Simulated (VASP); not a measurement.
# HfTe2 (P-3m1) in VASP: further runs

The runs below take HfTe2 through relaxation of cell and atoms, with rev-vdW-DF2, PBE+D3(BJ), optB86b-vdW.

All numbers are computed with VASP 6.6.1; they aren't measurements. Logs are shortened: lines on timing, memory, paths and dates and some standing lists are left out, and cuts for length are marked.

## 1. Starting point

It takes space group P-3m1 (No. 164, trigonal). Conventional cell: a = 3.930 Å, b = 3.930 Å, c = 6.671 Å, α = 90.00°, β = 90.00°, γ = 120.00°. Hf (site symmetry -3m) has 6 Te at 2.88 Å as nearest neighbours. Around Te (site symmetry 3m) lie 3 Hf at 2.88 Å.

The cell is a database's computed one.

## 2. Relaxation of cell and atoms, rev-vdW-DF2

The input, INCAR:

```
PREC = Accurate ; ENCUT = 600
EDIFF = 1E-7 ; ISMEAR = 1
SIGMA = 0.1 ; LREAL = F
LASPH = T ; NELM = 80
ALGO = Normal ; ISIF = 3
LWAVE = F ; LCHARG = F
GGA = MK ; LUSE_VDW = T
AGGAC = 0.0 ; PARAM1 = 0.1234
PARAM2 = 0.711357 ; ZAB_VDW = -1.8867
IBRION = 2 ; NSW = 90
EDIFFG = -0.005
```

The input, KPOINTS:

```
Automatic mesh
0
Gamma
  12 12 5
```

The input, POSCAR:

```
HfTe2                                   
1.0
    3.9297659948      0.0000000000      0.0000000000
   -1.9648829974      3.4032771824     -0.0000000000
    0.0000000000     -0.0000000000      6.6710456377
  Hf              Te            
     1     2
Direct
     0.0000000000000000    0.0000000000000000    0.0000000000000000
     0.3333333300000021    0.6666666699999979    0.2667707940868350
     0.6666666699999979    0.3333333300000021    0.7332292059131649
```

Potentials or basis: VASP PAW PBE potentials, release 64 (Hf_pv, Te).

Launch:

```
> cat potpaw_PBE.64/Hf_pv/POTCAR potpaw_PBE.64/Te/POTCAR > POTCAR
> mpirun -np 1 vasp_std > vasp.out
```

OUTCAR:

```text
PREC = Accurate
   ENCUT = 600
   EDIFF = 1E-7
   ISMEAR = 1
   LREAL = F
   LASPH = T
   NELM = 80
   ISIF = 3
   GGA = MK
   IBRION = 2
   NSW = 90
   EDIFFG = -0.005

 ion  position               nearest neighbor table
   1  0.000  0.000  0.000-   2 2.88   3 2.88   2 2.88   3 2.88   3 2.88   2 2.88
   2  0.333  0.667  0.267-   1 2.88   1 2.88   1 2.88
   3  0.667  0.333  0.733-   1 2.88   1 2.88   1 2.88

  LATTYP: Found a hexagonal cell.
 ALAT       =     3.9297659948
 C/A-ratio  =     1.6975681622

  Lattice vectors:

 A1 = (   3.9297659948,   0.0000000000,   0.0000000000)
 A2 = (  -1.9648829974,   3.4032771824,   0.0000000000)
 A3 = (   0.0000000000,   0.0000000000,   6.6710456377)

Analysis of symmetry for initial positions (statically):
=====================================================================
 Subroutine PRICEL returns:
 Original cell was already a primitive cell.

 Routine SETGRP: Setting up the symmetry group for a
 hexagonal supercell.

 Subroutine GETGRP returns: Found 12 space group operations
 (whereof 12 operations were pure point group operations)
 out of a pool of 24 trial point group operations.

The static configuration has the point symmetry D_3d.

Analysis of symmetry for dynamics (positions and initial velocities):
=====================================================================
 Subroutine PRICEL returns:
 Original cell was already a primitive cell.

 Routine SETGRP: Setting up the symmetry group for a
 hexagonal supercell.

 Subroutine GETGRP returns: Found 12 space group operations
 (whereof 12 operations were pure point group operations)
 out of a pool of 24 trial point group operations.

The dynamic configuration has the point symmetry D_3d.

 Subroutine INISYM returns: Found 12 space group operations
 (whereof 12 operations are pure point group operations),
 and found     1 'primitive' translations

----------------------------------------------------------------------------------------

                                     Primitive cell

  volume of cell :      89.2191

  direct lattice vectors                    reciprocal lattice vectors
     3.929765995  0.000000000  0.000000000     0.254468078  0.146917213  0.000000000
    -1.964882997  3.403277182  0.000000000     0.000000000  0.293834427  0.000000000
     0.000000000  0.000000000  6.671045638     0.000000000  0.000000000  0.149901538

  length of vectors
     3.929765995  3.929765995  6.671045638     0.293834427  0.293834427  0.149901538

  position of ions in fractional coordinates (direct lattice)
     0.000000000  0.000000000  0.000000000
     0.333333330  0.666666670  0.266770794
     0.666666670  0.333333330  0.733229206

  ion indices of the primitive-cell ions
   primitive index   ion index
                 1           1
                 2           2
                 3           3

----------------------------------------------------------------------------------------

 KPOINTS: Automatic mesh

Automatic generation of k-mesh.
 Grid dimensions read from file:
 generate k-points for:   12   12    5

 Generating k-lattice:

  Cartesian coordinates                     Fractional coordinates (reciprocal lattice)
     0.021205673  0.012243101  0.000000000     0.083333333 -0.000000000  0.000000000
     0.000000000  0.024486202  0.000000000     0.000000000  0.083333333  0.000000000
     0.000000000  0.000000000  0.029980308     0.000000000  0.000000000  0.200000000

  Length of vectors
     0.024486202  0.024486202  0.029980308

  Shift w.r.t. Gamma in fractional coordinates (k-lattice)
     0.000000000  0.000000000  0.000000000

 Subroutine IBZKPT returns following result:
 ===========================================

 Found     81 irreducible k-points:

 Following reciprocal coordinates:
            Coordinates               Weight
  0.000000  0.000000  0.000000      1.000000
  0.083333  0.000000  0.000000      6.000000
  0.166667  0.000000  0.000000      6.000000
  0.250000  0.000000  0.000000      6.000000
  0.333333  0.000000  0.000000      6.000000
  0.416667  0.000000  0.000000      6.000000
[... 16 lines left out ...]
  0.166667  0.000000  0.200000      6.000000
  0.000000  0.166667  0.200000      6.000000
 [... further k-points ...]
   k-points           NKPTS =     81   k-points in BZ     NKDIM =     81   number of bands    NBANDS=     15
   number of dos      NEDOS =    301   number of ions     NIONS =      3
   total plane-waves  NPLWV =  55296
   dimension x,y,z NGX =    32 NGY =   32 NGZ =   54
   dimension x,y,z NGXF=    64 NGYF=   64 NGZF=  108
   ions per type =               1   2
   NGX,Y,Z   is equivalent  to a cutoff of  13.54, 13.54, 13.46 a.u.
   NGXF,Y,Z  is equivalent  to a cutoff of  27.07, 27.07, 26.91 a.u.
 SYSTEM =  unknown system
   PREC   = accura    normal or accurate (medium, high low for compatibility)
   ISTART =      0    job   : 0-new  1-cont  2-samecut
   ICHARG =      2    charge: 1-file 2-atom 10-const
   ISPIN  =      1    spin polarized calculation?
   LNONCOLLINEAR =      F non collinear calculations
   LSORBIT =      F    spin-orbit coupling
   LASPH  =      T    aspherical Exc in radial PAW
   ENCUT  =  600.0 eV  44.10 Ry    6.64 a.u.   7.85  7.85 13.32*2*pi/ulx,y,z
   NELM   =     80;   NELMIN=  2; NELMDL= -5     # of ELM steps
   EDIFF  = 0.1E-06   stopping-criterion for ELM
   LREAL  =      F    real-space projection
   EDIFFG = -.5E-02   stopping-criterion for IOM
   NSW    =     90    number of steps for IOM
   IBRION =      2    ionic relax: 0-MD 1-quasi-New 2-CG
   NFREE  =      1    steps in history (QN), initial steepest desc. (CG)
   ISIF   =      3    stress and relaxation
   ISYM   =      2    0-nonsym 1-usesym 2-fastsym
   POTIM  = 0.5000    time-step for ionic-motion
   TEBEG  =    0.0;   TEEND  =   0.0 temperature during run
   PSTRESS=    0.0 pullay stress
   NELECT =      22.0000    total number of electrons
   NUPDOWN=      -1.0000    fix difference up-down
   EMIN   =  10.00;   EMAX   =-10.00  energy-range for DOS
   EFERMI =   0.00;   METHOD = LEGACY
   ISMEAR =     1;   SIGMA  =   0.10  broadening in eV -4-tet -1-fermi 0-gaus
   EFERMI_NEDOS =   21; number of points for ismear=-14 and -15
   IALGO  =     38    algorithm
   IMIX   =      4    mixing-type and parameters
     AMIX     =   0.40;   BMIX     =  1.00
     AMIX_MAG =   1.60;   BMIX_MAG =  1.00
  volume/ion in A,a.u.               =      29.74       200.69
  Fermi-wavevector in a.u.,A,eV,Ry     =   1.026589  1.939971 14.338963  1.053884
  Thomas-Fermi vector in A             =   2.160489
   LORBIT       =      0    0 simple, 1 ext, 2 COOP (PROOUT), +10 PAW based schemes
   GGA     = MK    functional components
   LHFCALC =     F    Hartree Fock is set to
   AEXX    =    0.0000 exact exchange contribution
   IVDW_NL    =     1    kernel type
   BPARAM     = 6.3000
   IVDW    =     0    specifies the selected vdW correction
   LEPSILON=     F    determine dielectric tensor
   LRPA    =     F    only Hartree local field effects (RPA)
 conjugate gradient relaxation of ions
 non-spin polarized calculation
 Methfessel and Paxton  Order N= 1 SIGMA  =   0.10
  energy-cutoff  :      600.00
  volume of cell :       89.22
 maximum number of plane-waves:      3003
   NGX = 15   NGY = 15   NGZ = 27

--------------------------------------- Ionic step        1  -------------------------------------------

 number of electron      22.0000000 magnetization

 Free energy of the ion-electron system (eV)
  ---------------------------------------------------
  ext. energy  EPLUGINS =         0.00000000
  ---------------------------------------------------
  free energy    TOTEN  =       -13.27913025 eV

  energy without entropy =      -13.27842834  energy(sigma->0) =      -13.27889628

------------------------ aborting loop because EDIFF is reached ----------------------------------------

  FORCE on cell =-STRESS in cart. coord.  units (eV):
  Direction    XX          YY          ZZ          XY          YZ          ZX
  --------------------------------------------------------------------------------------
  -------------------------------------------------------------------------------------
  Total       -0.0004360     -0.0004360     -0.0241858      0.0000000     -0.0000000      0.0000000
  in kB       -0.0078295     -0.0078295     -0.4343235      0.0000000     -0.0000000      0.0000000
  external PRESSURE =      -0.1499942 kB  Pullay stress =       0.0000000 kB

 VOLUME and BASIS-vectors are now :
 -----------------------------------------------------------------------------
  energy-cutoff  :      600.00
  volume of cell :       89.22
      direct lattice vectors                 reciprocal lattice vectors
     3.929765995  0.000000000  0.000000000     0.254468078  0.146917213  0.000000000
    -1.964882997  3.403277182  0.000000000     0.000000000  0.293834427  0.000000000
     0.000000000  0.000000000  6.671045638     0.000000000  0.000000000  0.149901538
[... 87 lines left out ...]
  FREE ENERGIE OF THE ION-ELECTRON SYSTEM (eV)
  ---------------------------------------------------
  free  energy   TOTEN  =       -13.2791372384 eV

  energy  without entropy=      -13.2784258868  energy(sigma->0) =      -13.27890012

Total vdW correction in eV:      3.5944689

--------------------------------------- Ionic step        4  -------------------------------------------

 number of electron      22.0000000 magnetization

 Free energy of the ion-electron system (eV)
  ---------------------------------------------------
  ext. energy  EPLUGINS =         0.00000000
  ---------------------------------------------------
  free energy    TOTEN  =       -13.27914221 eV

  energy without entropy =      -13.27842177  energy(sigma->0) =      -13.27890207

 E-fermi :   5.5456     XC(G=0):  -9.6862

 val. band max:        5.5277320121   @ k =   0.4167   0.0000   0.4000
 cond. band min:       5.5499941972   @ k =   0.5000   0.0000   0.2000
 fundamental gap:      0.0222621851
 Fermi energy:         5.5455508742

 k-point     1 :       0.0000    0.0000    0.0000
  band No.  band energies     occupation
      1     -26.0153      2.00000
      2     -26.0153      2.00000
      3     -26.0086      2.00000
      4      -6.7895      2.00000
      5      -5.2791      2.00000
      6       0.1454      2.00000
      7       3.4359      2.00000
      8       3.4359      2.00000
      9       5.7037     -0.04788
     10       5.9895     -0.00000
     11       5.9895     -0.00000
     12       6.2688     -0.00000
     13       6.4598     -0.00000
     14       6.4598     -0.00000
     15       9.2966      0.00000
[... 397 lines left out ...]
 k-point    24 :       0.0000    0.1667    0.2000
  band No.  band energies     occupation
      1     -26.0339      2.00000
      2     -26.0196      2.00000
      3     -26.0045      2.00000
      4      -6.4179      2.00000
      5      -5.3545      2.00000
      6       0.8036      2.00000
      7       2.8783      2.00000
      8       3.4611      2.00000
      9       3.6314      2.00000
     10       5.0106      2.00000
     11       5.1407      2.00000
     12       6.1922     -0.00000
     13       7.3199     -0.00000
     14       7.5478      0.00000
     15       8.9892      0.00000

 [... further k-points ...]

------------------------ aborting loop because EDIFF is reached ----------------------------------------

  FORCE on cell =-STRESS in cart. coord.  units (eV):
  Direction    XX          YY          ZZ          XY          YZ          ZX
  --------------------------------------------------------------------------------------
  -------------------------------------------------------------------------------------
  Total        0.0065666      0.0065666      0.0086450     -0.0000000      0.0000000      0.0000000
  in kB        0.1179160      0.1179160      0.1552375     -0.0000000      0.0000000      0.0000000
  external PRESSURE =       0.1303565 kB  Pullay stress =       0.0000000 kB

 VOLUME and BASIS-vectors are now :
 -----------------------------------------------------------------------------
  energy-cutoff  :      600.00
  volume of cell :       89.22
      direct lattice vectors                 reciprocal lattice vectors
     3.930635614 -0.000000000  0.000000000     0.254411779  0.146884709  0.000000000
    -1.965317807  3.404030295 -0.000000000     0.000000000  0.293769418  0.000000000
     0.000000000 -0.000000000  6.668450633     0.000000000  0.000000000  0.149959872

 POSITION                                       TOTAL-FORCE (eV/Angst)
 -----------------------------------------------------------------------------------
      0.00000     -0.00000      0.00000         0.000000      0.000000      0.000000
     -0.00000      2.26935      1.77829        -0.000000      0.000000     -0.001139
      1.96532      1.13468      4.89016         0.000000     -0.000000      0.001139
 -----------------------------------------------------------------------------------
    total drift:                                0.000000      0.000000      0.000000

  FREE ENERGIE OF THE ION-ELECTRON SYSTEM (eV)
  ---------------------------------------------------
  free  energy   TOTEN  =       -13.2791422124 eV

  energy  without entropy=      -13.2784217730  energy(sigma->0) =      -13.27890207

Total vdW correction in eV:      3.5952977

 reached required accuracy - stopping structural energy minimisation
```

Run time: 7.4 min. Hardware: 1 thread of Intel Xeon 6975P-C (Granite Rapids), shared host; peak memory 0.61 GiB.

Results:

```
Free energy               : -13.2791 eV
Energy gained by relaxing : 0.0 meV/atom
Ionic steps               : 4
Pressure after relaxing   : 0.0 GPa
Band gap on the k mesh    : none (metal or under the smearing width)
```

Final structure:
```
Hf Te
1.0
     3.93064    0.00000    0.00000
    -1.96532    3.40403    0.00000
     0.00000    0.00000    6.66845
Hf Te
1 2
Direct
  0.00000 0.00000 0.00000
  0.33333 0.66667 0.26667
  0.66667 0.33333 0.73333
```

Levels at points of the mesh, in eV from the Fermi level:
| k point | band 8 | band 9 | band 10 | band 11 | band 12 | band 13 | band 14 | band 15 |
| --- | --- | --- | --- | --- | --- | --- | --- | --- |
| (0.00, 0.00, 0.00) | -2.11 | 0.16 | 0.44 | 0.44 | 0.72 | 0.91 | 0.91 | 3.75 |
| (0.50, 0.00, 0.00) | -2.78 | -2.68 | -2.12 | -1.36 | 0.03 | 2.45 | 2.52 | 3.28 |

Caveat: the PAW data sets were made with another functional, which shifts forces and pressure a little.

(Part 1 of 3 ends here.)
